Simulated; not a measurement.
Set up this calculation, as the native input.

| Item | Value |
| --- | --- |
| Task | relaxation of the atoms |
| Functional | PBE |
| Potentials or basis | built-in PAW |
| Cutoff | 420 eV (not typed: the program's choice for these potentials) |
| k mesh | 6 × 6 × 7 |
| Occupations | fermi-dirac, width 0.05 eV |
| Spin | no spin polarisation |

Crystal: LiB.

```xyz
4
Lattice="4.0899 0.0000 0.0000 -2.0449 3.4725 0.0000 0.0000 0.0000 3.0954" Properties=species:S:1:pos:R:3 pbc="T T T"
B     0.0000    0.0000    2.3215
B     0.0000    0.0000    0.7738
Li    2.0449    1.1575    2.3215
Li    0.0000    2.3150    0.7738
```

The cell comes from a database or a generator and needn't be the stable form of this composition.

The cell isn't the ideal one: strained by +2 %.

These files were run (other wordings do the same):

input.yaml

```yaml
crystal:
  lattice:
    - [4.0898979025, 0.0, 0.0]
    - [-2.0449489513, 3.4725053749, 0.0]
    - [0.0, 0.0, 3.09538022]
  atoms:
    - { symbol: B, position: [0.0, 0.0, 0.75] }
    - { symbol: B, position: [0.0, 0.0, 0.25] }
    - { symbol: Li, position: [0.6666666667, 0.3333333333, 0.75] }
    - { symbol: Li, position: [0.3333333333, 0.6666666667, 0.25] }
hamiltonian:
  xc: pbe
  pseudopotentials: { kind: paw }
kpoints:
  mp_grid: { grid: [6, 6, 7] }
scf:
  occupations: { method: fermi_dirac, width: 0.05 }
output:
  forces: true
  stress: true
  eigenvalues: true
  write_density: true
  write_potential: true
  elf: true
  volumetric_format: npy
relax:
  f_tol: 0.01
  max_steps: 40
```

Potentials or basis: built-in PAW.

The run is started by

```bash
$ dft run input.yaml --threads 2 --pin off --max-ram 5632MiB --backend cpu --events-out ev --progress --plain --runs-dir out
```

Results of the run:

```yaml
Energy_gained_by_relaxing: 0.2 meV/atom
Ionic_steps: 4
Pressure_after_relaxing: 0.2 GPa
Band_gap_on_the_k_mesh: none (metal or under the smearing width)
```

Caveat: the thresholds are loose for stress.

It took 2.4 s on 2 threads of Arm Neoverse V2 (shared host), peak memory 0.32 GiB.
